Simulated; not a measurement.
**SrO2, one cell by several methods**

```xyz
3
Lattice="-1.7750 1.7750 3.2750 1.7750 -1.7750 3.2750 1.7750 1.7750 -3.2750" Properties=species:S:1:pos:R:3 pbc="T T T"
Sr    0.0000    0.0000    0.0000
O     0.0000    0.0000    2.6004
O     0.0000    0.0000    3.9496
```

Atoms are numbered in the order listed.

The cell comes from COD entry 1010114, which wasn't checked; take it as a given geometry. It is an old determination, and later ones may differ.

Levels of theory: DFT, PBE, PAW with the program's default frozen-core files, scalar-relativistic; DFT, PBE, all-electron LAPW, scalar-relativistic.

For PAW: a Γ-centred 8×8×9 k mesh, Fermi–Dirac smearing of 0.01 eV, cutoff 420 eV, no spin polarisation; this mesh doesn't keep the crystal's whole symmetry, which leaves small spurious terms. LAPW targets a basis error of 0.5 meV/atom. The runs share mesh, smearing and spin set-up. Plane-wave (PAW) pressures include the program's estimate of the Pulay term.

Stress and pressure are positive in compression.

Levels count from the top of the valence band.

PAW results:

```tsv
quantity	PAW
pressure (GPa)	10.50
stress xx (GPa)	2.30
stress zz (GPa)	26.89
force on O2, z (eV/Å)	-5.022
band gap (eV)	2.255
highest filled level at X (eV)	-0.402
lowest empty level at X (eV)	6.628
highest filled level at Γ (eV)	-1.238
lowest empty level at Γ (eV)	3.343
highest filled level at S0 (eV)	-0.148
lowest empty level at S0 (eV)	4.791
```

Q: What does full-potential LAPW give for the same quantities?

A: 
```tsv
quantity	LAPW
pressure (GPa)	10.46
stress xx (GPa)	2.32
stress zz (GPa)	26.73
force on O2, z (eV/Å)	-4.997
band gap (eV)	2.254
highest filled level at X (eV)	-0.400
lowest empty level at X (eV)	6.633
highest filled level at Γ (eV)	-1.239
lowest empty level at Γ (eV)	3.343
highest filled level at S0 (eV)	-0.149
lowest empty level at S0 (eV)	4.792
```

Cost: of two timed runs behind this (inputs of 3 atoms), the shorter took 18 s of wall time and the longer 1.7 min, on one thread (processor not recorded). The program was a development build.
